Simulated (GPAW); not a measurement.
# DyAs (Fm-3m) in GPAW: convergence with plane-wave cutoff (eV)

Aim: find how far plane-wave cutoff (eV) must go before the results for DyAs settle, at r2SCAN. This setting moves, with any that are tied to it; all else stays.

Program: GPAW 26.7.0. These are calculated values, not measurements. Logs are shortened: lines on timing, memory, paths and dates and some standing lists are left out, and cuts for length are marked. The log counts tension as positive stress, the text compression.

**1. The crystal as given**

The structure is cubic, space group Fm-3m (No. 225). Conventional cell: a = 5.780 Å, b = 5.780 Å, c = 5.780 Å, α = 90.00°, β = 90.00°, γ = 90.00°. Around Dy (site symmetry m-3m) lie 6 As at 2.89 Å. As (site symmetry m-3m) has 6 Dy at 2.89 Å as nearest neighbours.

**2. With plane-wave cutoff (eV) 300**

Input file run.py:

```python
from ase.dft.bandgap import bandgap
from ase.io import read, write
from ase.units import GPa
from gpaw import GPAW, PW

atoms = read('POSCAR')
atoms.set_initial_magnetic_moments([5.0, 0.0])

calc = GPAW(mode=PW(300),
            xc='MGGA_X_R2SCAN+MGGA_C_R2SCAN',
            kpts={'size': (6, 6, 6), 'gamma': True},
            occupations={'name': 'fermi-dirac', 'width': 0.05},
            nbands=26,
            convergence={'density': 1e-05, 'energy': 1e-05},
            maxiter=100,
            txt='gpaw.txt')
atoms.calc = calc
energy = atoms.get_potential_energy()
forces = atoms.get_forces()
stress = atoms.get_stress()
calc.write('gs.gpw')
write('result.traj', atoms)
print(f'Energy: {energy:.6f} eV')
print('Forces (eV/A):')
print(forces.round(4))
print('Stress (GPa):', (stress / GPa).round(3))
print('Moments:', calc.get_magnetic_moments().round(3))
print('Fermi level:', round(calc.get_fermi_level(), 4), 'eV')
print(f'Gap: {bandgap(calc)[0]:.4f} eV, direct: {bandgap(calc, direct=True)[0]:.4f} eV')
```

Input file POSCAR:

```
DyAs
1.0
    0.0000000000      2.8900000000      2.8900000000
    2.8900000000      0.0000000000      2.8900000000
    2.8900000000      2.8900000000      0.0000000000
Dy As
1 1
Direct
    0.0000000000      0.0000000000      0.0000000000
    0.5000000000      0.5000000000      0.5000000000
```

Potentials or basis: GPAW PAW data sets (gpaw-data 1.2.1), pw.

Launch:

```
OMP_NUM_THREADS=1 python run.py
```

It took 65 s on 1 thread of Arm Neoverse V2, shared host; peak memory 0.95 GiB.

Results:

```
Free energy            : -33.9697 eV
Pressure               : 0.9 GPa
Band gap on the k mesh : none (metal or under the smearing width)
Net moment             : 5.00 μB per cell
Site moments           : Dy +4.87; As +0.00 μB
```

**3. With plane-wave cutoff (eV) 350**

Edit run.py of step 2 so:

```diff
@@ -8,3 +8,3 @@
 
-calc = GPAW(mode=PW(300),
+calc = GPAW(mode=PW(350),
             xc='MGGA_X_R2SCAN+MGGA_C_R2SCAN',
```

POSCAR is that of step 2.

Potentials or basis: GPAW PAW data sets (gpaw-data 1.2.1), pw.

Launch:

```
OMP_NUM_THREADS=1 python run.py
```

It took 72 s on 1 thread of Arm Neoverse V2, shared host; peak memory 0.95 GiB.

Results:

* Free energy: -34.0140 eV
* Pressure: 0.7 GPa
* Band gap on the k mesh: none (metal or under the smearing width)
* Net moment: 5.00 μB per cell
* Site moments: Dy +4.87; As +0.00 μB

**4. With plane-wave cutoff (eV) 400**

Edit run.py of step 3 so:

```diff
@@ -8,3 +8,3 @@
 
-calc = GPAW(mode=PW(350),
+calc = GPAW(mode=PW(400),
             xc='MGGA_X_R2SCAN+MGGA_C_R2SCAN',
```

POSCAR is that of step 3.

Launch:

```
OMP_NUM_THREADS=1 python run.py
```

Wall time 62 s (1 thread of Arm Neoverse V2, shared host); peak memory 0.96 GiB.

Results:

| Quantity | Value |
| --- | --- |
| Free energy | -34.0920 eV |
| Pressure | 0.2 GPa |
| Band gap on the k mesh | none (metal or under the smearing width) |
| Net moment | 5.00 μB per cell |
| Site moments | Dy +4.87; As +0.00 μB |

**5. With plane-wave cutoff (eV) 500**

Edit run.py of step 4 so:

```diff
@@ -8,3 +8,3 @@
 
-calc = GPAW(mode=PW(400),
+calc = GPAW(mode=PW(500),
             xc='MGGA_X_R2SCAN+MGGA_C_R2SCAN',
```

POSCAR is that of step 4.

Launch:

```
OMP_NUM_THREADS=1 python run.py
```

It took 2.2 min on 1 thread of Arm Neoverse V2, shared host; peak memory 0.99 GiB.

Results:

```yaml
Free_energy: -34.2018 eV
Pressure: 1.4 GPa
Band_gap_on_the_k_mesh: none (metal or under the smearing width)
Net_moment: 4.99 μB per cell
Site_moments: Dy +4.87; As +0.00 μB
```

**6. With plane-wave cutoff (eV) 600**

Edit run.py of step 5 so:

```diff
@@ -8,3 +8,3 @@
 
-calc = GPAW(mode=PW(500),
+calc = GPAW(mode=PW(600),
             xc='MGGA_X_R2SCAN+MGGA_C_R2SCAN',
```

POSCAR is that of step 5.

Potentials or basis: GPAW PAW data sets (gpaw-data 1.2.1), pw.

Launch:

```
OMP_NUM_THREADS=1 python run.py
```

Run time: 2.3 min. Hardware: 1 thread of Arm Neoverse V2, shared host; peak memory 1 GiB.

The run converged. Its results:

```
Free energy            : -34.2139 eV
Pressure               : 1.7 GPa
Band gap on the k mesh : none (metal or under the smearing width)
Net moment             : 4.99 μB per cell
Site moments           : Dy +4.87; As +0.00 μB
```

**7. With plane-wave cutoff (eV) 700**

Edit run.py of step 6 so:

```diff
@@ -8,3 +8,3 @@
 
-calc = GPAW(mode=PW(600),
+calc = GPAW(mode=PW(700),
             xc='MGGA_X_R2SCAN+MGGA_C_R2SCAN',
```

POSCAR is that of step 6.

Launch:

```
OMP_NUM_THREADS=1 python run.py
```

Run time: 2.2 min. Hardware: 1 thread of Arm Neoverse V2, shared host; peak memory 1 GiB.

The run converged. Its results:

| Item | Value |
| --- | --- |
| Free energy | -34.2256 eV |
| Pressure | 1.6 GPa |
| Band gap on the k mesh | none (metal or under the smearing width) |
| Net moment | 4.99 μB per cell |
| Site moments | Dy +4.87; As +0.00 μB |

**8. With plane-wave cutoff (eV) 800**

Edit run.py of step 7 so:

```diff
@@ -8,3 +8,3 @@
 
-calc = GPAW(mode=PW(700),
+calc = GPAW(mode=PW(800),
             xc='MGGA_X_R2SCAN+MGGA_C_R2SCAN',
```

POSCAR is that of step 7.

Launch:

```
OMP_NUM_THREADS=1 python run.py
```

Run time: 3.4 min. Hardware: 1 thread of Arm Neoverse V2, shared host; peak memory 1 GiB.

Results (log left out):

```yaml
Free_energy: -34.2337 eV
Pressure: 1.8 GPa
Band_gap_on_the_k_mesh: none (metal or under the smearing width)
Net_moment: 4.99 μB per cell
Site_moments: Dy +4.87; As +0.00 μB
```

**9. With plane-wave cutoff (eV) 1000**

Edit run.py of step 8 so:

```diff
@@ -8,3 +8,3 @@
 
-calc = GPAW(mode=PW(800),
+calc = GPAW(mode=PW(1000),
             xc='MGGA_X_R2SCAN+MGGA_C_R2SCAN',
```

POSCAR is that of step 8.

Potentials or basis: GPAW PAW data sets (gpaw-data 1.2.1), pw.

Launch:

```
OMP_NUM_THREADS=1 python run.py
```

Wall time 4.7 min (1 thread of Arm Neoverse V2, shared host); peak memory 1.1 GiB.

Results (log left out):

| Item | Value |
| --- | --- |
| Free energy | -34.2367 eV |
| Pressure | 1.8 GPa |
| Band gap on the k mesh | none (metal or under the smearing width) |
| Net moment | 4.99 μB per cell |
| Site moments | Dy +4.87; As +0.00 μB |

**10. With plane-wave cutoff (eV) 1200**

Edit run.py of step 9 so:

```diff
@@ -8,3 +8,3 @@
 
-calc = GPAW(mode=PW(1000),
+calc = GPAW(mode=PW(1200),
             xc='MGGA_X_R2SCAN+MGGA_C_R2SCAN',
```

POSCAR is that of step 9.

Potentials or basis: GPAW PAW data sets (gpaw-data 1.2.1), pw.

Launch:

```
OMP_NUM_THREADS=1 python run.py
```

gpaw.txt:

```text
__  _  _
 | _ |_)|_||  |
 |__||  | ||/\| - 26.7.0

Input parameters:
  mode=PW(ecut=1200.0),
  convergence={'density': 1e-05, 'energy': 1e-05},
  kpts=MonkhorstPack(size=(6, 6, 6), gamma=True),
  maxiter=100,
  nbands=26,
  occupations=Occupations(name='fermi-dirac', width=0.05),
  xc=XC(name='MGGA_X_R2SCAN+MGGA_C_R2SCAN')

Diagonalizing LCAO Hamiltonian
Converting LCAO to pw mode

                As

       Dy

Atoms  # Å, Bohr magnetons
|   | symbol |        x |        y |        z |    initial magnetic moments |
|---|--------|----------|----------|----------|-----------------------------|
| 0 |     Dy | 0.000000 | 0.000000 | 0.000000 | ( 0.0000,  0.0000,  5.0000) |
| 1 |     As | 2.890000 | 2.890000 | 2.890000 | ( 0.0000,  0.0000,  0.0000) |

Unit cell  # Å
| periodic |        x |        y |        z |  lengths |    angles |
|----------|----------|----------|----------|----------|-----------|
|      yes | 0.000000 | 2.890000 | 2.890000 | 4.087077 | 60.000000 |
|      yes | 2.890000 | 0.000000 | 2.890000 | 4.087077 | 60.000000 |
|      yes | 2.890000 | 2.890000 | 0.000000 | 4.087077 | 60.000000 |

Number of symmetries: 48
Symmetry operations  # r_c * U_cc + t_c -> r_c
|    | kind |            matrix            |
|----|------|------------------------------|
|  0 |  σ   |  1, 0, 0,  1, 0,-1,  1,-1, 0 |
|  1 |  C2  |  1, 0, 0,  1,-1, 0,  1, 0,-1 |
|  2 |  E   |  1, 0, 0,  0, 1, 0,  0, 0, 1 |
|  3 |  σ   |  1, 0, 0,  0, 0, 1,  0, 1, 0 |
|  4 |  C4  |  1, 0,-1,  1, 0, 0,  1,-1, 0 |
|  5 |  S6  |  1, 0,-1,  1,-1, 0,  1, 0, 0 |
|  6 |  σ   |  1, 0,-1,  0, 1,-1,  0, 0,-1 |
|  7 |  C3  |  1, 0,-1,  0, 0,-1,  0, 1,-1 |
|  8 |  S6  |  1,-1, 0,  1, 0, 0,  1, 0,-1 |
|  9 |  C4  |  1,-1, 0,  1, 0,-1,  1, 0, 0 |
| 10 |  C3  |  1,-1, 0,  0,-1, 1,  0,-1, 0 |
[... 187 lines left out ...]
|iter:  14| |  -34.197420c| -5.97 | -3.20 |  +4.9906|
|iter:  15| |  -34.197392c| -6.64 | -3.41 |  +4.9923|
|iter:  16| |  -34.197380c| -6.81 | -3.69 |  +4.9935|
|iter:  17| |  -34.197375c| -7.82c| -4.32 |  +4.9937|
|iter:  18| |  -34.197375c| -7.84c| -4.86 |  +4.9937|
|iter:  19| |  -34.197375c| -8.18c| -5.32c|  +4.9937|

Converged in 19 steps
Energy contributions relative to reference atoms: (reference = -392317.427955)

Energy contributions:
  Kinetic:         -53.259098
  Coulomb:          47.762879
  Zero:              1.030992
  External:          0.000000
  Xc:              -29.690066
  Entropy:          -0.084164
  Spinorbit:         0.000000
  ----------------------------
  Free energy:     -34.239456
  Extrapolated:    -34.197375

dipole moment: (-30.747400, -30.747400, -30.747400)  # |e|*Ang

Total magnetic moment: (0.000000, 0.000000, 4.993695)

Local magnetic moments
|        x |        y |        z |
|----------|----------|----------|
| 0.000000 | 0.000000 | 4.866482 |  # Dy   0
| 0.000000 | 0.000000 | 0.002534 |  # As   1

Fermi level: 8.019
Eigenvalues  # (at kpt = [0.000, 0.000, 0.000])
| band index |      eig [eV] | occ [0-1] |      eig [eV] | occ [0-1] |
|------------|---------------|-----------|---------------|-----------|
|          0 |       -41.138 |     1.000 |       -38.483 |     1.000 |
|        ... |               |           |               |           |
|          3 |       -15.964 |     1.000 |       -14.180 |     1.000 |
|          4 |        -3.455 |     1.000 |        -3.343 |     1.000 |
|          5 |         2.637 |     1.000 |         7.548 |     1.000 |
|          6 |         2.637 |     1.000 |         7.548 |     1.000 |
|          7 |         2.637 |     1.000 |         7.548 |     1.000 |
|          8 |         3.188 |     1.000 |         7.585 |     1.000 |
|          9 |         3.188 |     1.000 |         8.098 |     0.171 |
|         10 |         3.188 |     1.000 |         8.098 |     0.171 |
|         11 |         3.947 |     1.000 |         8.098 |     0.171 |
|         12 |         8.716 |     0.000 |         9.705 |     0.000 |
|         13 |         8.716 |     0.000 |         9.705 |     0.000 |
|         14 |         8.716 |     0.000 |         9.705 |     0.000 |
|         15 |         9.893 |     0.000 |        10.257 |     0.000 |
|         16 |         9.893 |     0.000 |        10.257 |     0.000 |
|         17 |         9.893 |     0.000 |        10.257 |     0.000 |
|        ... |               |           |               |           |
|         25 |        24.509 |     0.000 |        25.145 |     0.000 |

No gap
No difference between direct/indirect transitions

Forces  # eV/Ang
|       x |        y |        z |
|---------|----------|----------|
| 0.00000 |  0.00000 | -0.00000 |  # Dy   0
| 0.00000 | -0.00000 | -0.00000 |  # As   1

Stress tensor  # eV/Ang^3
|         x |         y |         z |
|-----------|-----------|-----------|
| -0.011363 |  0.000000 |  0.000000 |
|  0.000000 | -0.011363 |  0.000000 |
|  0.000000 |  0.000000 | -0.011363 |

# Writing to gs.gpw (mode='')
```

stdout:

```text
Energy: -34.197375 eV
Forces (eV/A):
[[ 0.  0. -0.]
 [ 0. -0. -0.]]
Stress (GPa): [-1.821 -1.821 -1.821  0.     0.     0.   ]
Moments: [4.866e+00 3.000e-03]
Fermi level: 8.0195 eV
Gap: 0.0000 eV, direct: 0.0000 eV
```

Wall time 7.8 min (1 thread of Arm Neoverse V2, shared host); peak memory 1.1 GiB.

Results:

```yaml
Free_energy: -34.2395 eV
Pressure: 1.8 GPa
Band_gap_on_the_k_mesh: none (metal or under the smearing width)
Net_moment: 4.99 μB per cell
Site_moments: Dy +4.87; As +0.00 μB
```

**11. Summary**

```tsv
plane-wave cutoff (eV)	energy less the tightest run, at zero smearing (meV/atom)	pressure (GPa)	SCF cycles	CPU time (s)	peak memory (GiB)
300	134.75	0.86	17	65	0.95
350	112.71	0.66	18	72	0.95
400	73.71	0.25	18	62	0.96
500	18.83	1.36	19	130	0.99
600	12.77	1.71	19	140	1
700	6.94	1.61	19	130	1
800	2.89	1.77	19	200	1
1000	1.39	1.77	19	280	1.1
1200	0.00	1.82	19	470	1.1
```

Against the tightest run, the pressure stays within 0.1 GPa from 800 on. Not settled before the last step: the energy (to 1 meV/atom). The tightest run that finished is the yardstick and may itself not be fully converged.

Caveats: one-centre terms of the f shell are cut off; the magnetic or orbital state may not be the lowest; the PAW data sets were made with another functional, which shifts forces and pressure a little; spin-orbit coupling is left out, which moves the levels of the heavy elements; without U or exact exchange the f levels are misplaced, which can close gaps and shift moments and volumes.
